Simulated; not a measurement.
The system is CuAu.

```
Au Cu
1.0
     1.44306    0.83315    4.25617
    -1.44306    0.83315    4.25617
     0.00000   -1.66630    4.25617
Au Cu
1 1
Cartesian
  0.0000 0.0000 0.0000
  0.0000 0.0000 6.3843
```

The cell comes from a database or a generator and needn't be the stable form of this composition.

| Property | Result |
| --- | --- |
| Program | unnamed code |
| Task | single point |
| Functional | PBE |
| Potentials or basis | all-electron LAPW, scalar-relativistic |
| Cutoff | 273 eV (chosen from the basis error) |
| Basis error allowed | 0.001 eV/atom |
| k mesh | 11 × 11 × 11 |
| Occupations | fermi-dirac, width 0.05 eV |
| Spin | no spin polarisation |

On this cell: pressure -0.4 GPa; largest force under 0.003 eV/Å; band gap on the k mesh none (metal or under the smearing width).

The same run follows on a disturbed copy (atoms moved at random, drawn with an rms of 0.05 Å):

```
Au Cu
1.0
     1.44306    0.83315    4.25617
    -1.44306    0.83315    4.25617
     0.00000   -1.66630    4.25617
Au Cu
1 1
Direct
  0.99828 0.01213 0.98768
  0.50074 0.50143 0.49993
```

Question: What changes?

Answer: The energy (extrapolated to zero smearing) moves by +1.1 meV/atom; pressure -0.3 GPa; largest force 0.139 eV/Å; band gap on the k mesh none (metal or under the smearing width).

Forces in eV/Å, atoms in the order of the input:
```
Au   0.037 -0.053  0.124
Cu  -0.037  0.053 -0.124
```

Stress tensor (GPa, compression positive):
```
-0.89 -0.01  0.05
-0.01 -0.94 -0.02
 0.05 -0.02  0.91
```

Timing: of two timed runs behind this (PBE single point; inputs of 2 atoms), the shorter took 95 s of wall time and the longer 12 min, on one thread of Arm Neoverse N1. Launch command: `dft run input.yaml --threads 1 --pin off --max-ram 3072MiB --backend cpu --events-out ev --progress --plain --runs-dir out`. The hosts were shared, and the program was a development build.
